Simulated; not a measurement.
This script for a comparison of functionals at one structure of Al₂Pt, space group Fm-3m with the DFT code, driven from Python holds a mistake.

Contents of `al2pt.xyz`:
```text
3
Lattice="0.0 2.955 2.955 2.955 0.0 2.955 2.955 2.955 0.0" Properties=species:S:1:pos:R:3 pbc="T T T"
Al    1.47750000    1.47750000    1.47750000
Al    4.43250000    4.43250000    4.43250000
Pt    0.00000000    0.00000000    0.00000000
```

The script, `run_xc.py`:
```python
"""One structure of Al2Pt under several functionals."""

import dft as az


def main() -> None:
    structure = az.Crystal.from_extxyz("al2pt.xyz")

    calculation = (
        structure.calculation()
        .kpoints(8, center="gamma")
        .occupations("smearing")
        .basis(420)
        .stress()
    )

    rows = []
    for value in ["r2scan", "rpbe", "pbesol"]:
        summary = calculation.functional(value).run(threads=1).report
        rows.append((value, summary["free_energy_ev"] / len(summary["lattice"]["sites"]), summary["n_iterations"], sum(summary["stress_gpa"][i][i] for i in range(3)) / 3, summary["n_kpoints"]))

    print("  functional   F/atom (eV)    iterations       P (GPa)      k-points")
    for row in rows:
        print(f"{str(row[0]):>12s}  {row[1]:12.5f}  {row[2]:12d}  {row[3]:12.3f}  {row[4]:12d}")


if __name__ == "__main__":
    main()
```

Output of `python run_xc.py`:
```text
Traceback (most recent call last):
  File "run_xc.py", line 28, in <module>
    main()
    ~~~~^^
  File "run_xc.py", line 12, in main
    .occupations("smearing")
     ~~~~~~~~~~~^^^^^^^^^^^^
  ...
dft.errors.InputError: .occupations('smearing'): not one of fermi_dirac, gaussian, methfessel_paxton, cold, fixed, tetrahedron, tetrahedron_uncorrected, explicit  [scf.occupations.method]
```
(Library frames cut from the traceback.)

Find the fault and give the corrected script.

The fault: the smearing's name isn't one that the program knows. The correction:

```diff
--- before
+++ after
@@ -11,3 +11,3 @@
         .kpoints(8, center="gamma")
-        .occupations("smearing")
+        .occupations("fermi_dirac", width=0.1)
         .basis(420)
```

After the fix:

Running `python run_xc.py` prints:
```text
DeckWarning: basis.ecutwfc = 420 eV is below the records' recommended 500 eV, and the density's cutoff is lower with it unless basis.ecutrho_ratio is high enough to keep the records' density cutoff: compare with a run at a higher cutoff
  functional   F/atom (eV)    iterations       P (GPa)      k-points
      r2scan   -4540.16982             7        -0.369            29
        rpbe   -4540.09768             6         4.814            29
      pbesol   -4478.50721             6        -0.888            29
```
(Warnings from the package without file and line.)

Notes:
- The cutoff lies under the one recommended for these potentials in some of the runs.
- The run is spin-unpolarised.
- Under the recommended cutoff a pressure can be off by several GPa, even in sign.
- For a metal this k-point mesh is coarse: on a finer one energies can move by several to tens of meV an atom and pressures by half a GPa or more, differences at one mesh by less.
- Pressure is positive in compression.
- Spin-orbit coupling, which matters for elements this heavy, is left out.
- The starting cell is as deposited in a crystallographic database; the results hold for this polymorph, which needn't be the stable one.
- Total energies of different functionals can't be compared; pressures, moments and gaps at this one structure can.
- Wall time of the script: 7.8 s on 1 thread of AMD EPYC 7R43 64-Core Processor (Zen 3) (shared host), peak memory 0.49 GiB.
